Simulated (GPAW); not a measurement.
Si2Ni:

```
Ni Si
1.0
     0.00000    2.70300    2.70300
     2.70300    0.00000    2.70300
     2.70300    2.70300    0.00000
Ni Si
1 2
Direct
  0.00000 0.00000 0.00000
  0.75000 0.75000 0.75000
  0.25000 0.25000 0.25000
```

| Property | Result |
| --- | --- |
| Program | GPAW 26.7.0 |
| Task | relaxation of cell and atoms |
| Functional | PBEsol |
| Dispersion | D4 |
| Potentials or basis | PAW data sets generated in the run's folder for this functional |
| Cutoff | 600 eV |
| Basis | pw |
| k mesh | 7 × 7 × 7 |
| Occupations | fermi-dirac, width 0.05 eV |
| Spin | collinear spin, ferromagnetic start |
| Starting moments | [1.0, 0.0, 0.0] μB |

At the start: pressure -3.2 GPa; volume 13.17 Å³/atom.

Task: How do energy, volume and symmetry change on relaxing?

Result: Over 3 steps the energy falls by 2.5 meV/atom and the volume is 12.91 Å³/atom (-1.9 %); space group Fm-3m (No. 225, to 0.05 Å); moment 0.00 μB per cell.

The path:
| step | energy change (eV) | largest force (eV/Å) | pressure (GPa) | volume (Å³) |
| --- | --- | --- | --- | --- |
| 1 | 0.0000 | 0.0000 | -3.22 | 39.50 |
| 2 | -0.0027 | 0.0000 | -2.61 | 39.35 |
| 3 | -0.0076 | 0.0000 | 0.07 | 38.73 |

Final structure:
```
Ni Si
1.0
     0.00000    2.68540    2.68540
     2.68540    0.00000    2.68540
     2.68540    2.68540    0.00000
Ni Si
1 2
Cartesian
  0.0000 0.0000 0.0000
  4.0281 4.0281 4.0281
  1.3427 1.3427 1.3427
```

Caveat: each step starts from the last one's moments, so a moment once lost doesn't come back; the stock nickel data set gives pressures a few GPa off other programs; the real-space grid changes only in steps as the cell moves; pairwise dispersion overbinds metals, which lowers pressure and volume.

Cost: the PBEsol+D4 cell relaxation behind this (3 atoms in its input) took 5.3 min of wall time on one thread of Arm Neoverse N1. The host was shared with other jobs, which can slow a run.
